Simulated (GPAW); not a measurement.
## TaCo3 in GPAW: convergence with smearing width (eV)

Input of the first run (smearing width (eV) 0.5); the others differ in this setting and in those tied to it:

run.py

```python
from ase import Atoms
from ase.dft.bandgap import bandgap
from ase.io import write
from ase.units import GPa
from gpaw import GPAW, PW

atoms = Atoms(['Ta', 'Co', 'Co', 'Co'],
              cell=[[3.67, 0.0, 0.0],
                    [0.0, 3.67, 0.0],
                    [0.0, 0.0, 3.67]],
              scaled_positions=[[0.0, 0.0, 0.0],
                                [0.5, 0.5, 0.0],
                                [0.5, 0.0, 0.5],
                                [0.0, 0.5, 0.5]],
              pbc=True)
atoms.set_initial_magnetic_moments([0.0, 2.0, 2.0, 2.0])

calc = GPAW(mode=PW(600),
            xc='LDA',
            kpts={'size': (6, 6, 6), 'gamma': True},
            occupations={'name': 'marzari-vanderbilt', 'width': 0.5},
            nbands=39,
            convergence={'density': 1e-05, 'energy': 1e-05},
            maxiter=100,
            txt='gpaw.txt')
atoms.calc = calc
energy = atoms.get_potential_energy()
forces = atoms.get_forces()
stress = atoms.get_stress()
calc.write('gs.gpw')
write('result.traj', atoms)
print(f'Energy: {energy:.6f} eV')
print('Forces (eV/A):')
print(forces.round(4))
print('Stress (GPa):', (stress / GPa).round(3))
print('Moments:', calc.get_magnetic_moments().round(3))
print('Fermi level:', round(calc.get_fermi_level(), 4), 'eV')
print(f'Gap: {bandgap(calc)[0]:.4f} eV, direct: {bandgap(calc, direct=True)[0]:.4f} eV')
```

Potentials or basis: the program's PAW data sets (release 1.2.1) made for this functional, pw.

Command:

```console
$ OMP_NUM_THREADS=1 python run.py
```

Hardware: 1 thread of Arm Neoverse V2 (shared host).

```tsv
smearing width (eV)	energy less the tightest run, at zero smearing (meV/atom)	pressure (GPa)	largest site moment (μB)	SCF cycles	CPU time (s)	peak memory (GiB)
0.5	24.40	-23.32	0.04	22	96	0.2
0.3	6.21	-22.94	0.00	17	74	0.2
0.2	0.98	-22.82	0.00	17	72	0.2
0.15	0.10	-22.72	0.00	20	84	0.2
0.1	0.29	-22.68	0.07	18	77	0.2
0.05	0.21	-22.68	0.09	20	81	0.2
0.025	0.05	-22.69	0.08	25	99	0.2
0.01	0.00	-22.69	0.08	26	100	0.2
```

Against the tightest run, the energy stays within 1 meV/atom from 0.2 on; the pressure stays within 0.1 GPa from 0.15 on; the largest site moment stays within 0.02 μB from 0.1 on. Narrower smearing needs a denser k mesh, so at a fixed mesh the narrowest width isn't the most accurate. The tightest run that finished is the yardstick and may itself not be fully converged.

Caveat, for the tightest run too: this smearing can pin the Fermi level at a band edge; so large a pressure means that the cell lies far from this level's equilibrium, or that cutoff or potentials fall short. The run has no spin-orbit coupling, so splittings on Ta are missing.
